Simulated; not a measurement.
Wanted: the native input for a run.

```
Task                : single point
Functional          : PBE
Potentials or basis : built-in PAW
Cutoff              : 420 eV (not typed: the program's choice for these potentials)
k mesh              : 6 × 6 × 3
Occupations         : fermi-dirac, width 0.05 eV
Spin                : collinear spin, ferromagnetic start
Starting moments    : [0.0, 0.0, 10.5, 0.0, 0.0] μB
Fixed moment        : 10.5 μB
```

The system is EuMg2Bi2.

```
Bi Eu Mg
1.0
     4.77160    0.00000    0.00000
    -2.38580    4.13233    0.00000
     0.00000    0.00000    7.83650
Bi Eu Mg
2 1 2
Direct
  0.33333 0.66667 0.75008
  0.66667 0.33333 0.24992
  0.00000 0.00000 0.00000
  0.33333 0.66667 0.37240
  0.66667 0.33333 0.62760
```

One way to write it, as run:

input.yaml

```yaml
crystal:
  lattice:
    - [4.7716, 0.0, 0.0]
    - [-2.3858, 4.1323268167, 0.0]
    - [0.0, 0.0, 7.8365]
  atoms:
    - { symbol: Bi, position: [0.3333333333, 0.6666666667, 0.75008] }
    - { symbol: Bi, position: [0.6666666667, 0.3333333333, 0.24992] }
    - { symbol: Eu, position: [0.0, 0.0, 0.0], spin: 10.5 }
    - { symbol: Mg, position: [0.3333333333, 0.6666666667, 0.3724] }
    - { symbol: Mg, position: [0.6666666667, 0.3333333333, 0.6276] }
hamiltonian:
  xc: pbe
  pseudopotentials: { kind: paw }
magnetization:
  spin_polarized: true
  initial_magnetization: 10.5
  spin_locking: { lock_magnetization: hard }
kpoints:
  mp_grid: { grid: [6, 6, 3] }
scf:
  occupations: { method: fermi_dirac, width: 0.05 }
  lower_state_search: "off"
output:
  forces: true
  stress: true
  eigenvalues: true
```

Potentials or basis: built-in PAW.

Run with:

```bash
$ dft run input.yaml --threads 2 --pin off --max-ram 5632MiB --backend cpu --events-out ev --progress --plain --runs-dir out
```

It gave:

- Pressure: 3.9 GPa
- Largest force: 0.204 eV/Å
- Net moment: 10.50 μB per cell
- Absolute moment: 10.50 μB per cell
- Site moments: Bi +0.34; Eu +7.25; Mg +0.16 μB

Caveat: spin-orbit coupling is left out, which moves the levels of the heavy elements; the total moment is fixed, so each spin has its own Fermi level; without U or exact exchange the f levels are misplaced, which can shift volumes; the thresholds are loose for stress.

It took 19 s on 2 threads of Arm Neoverse N1 (shared host), peak memory 0.53 GiB.
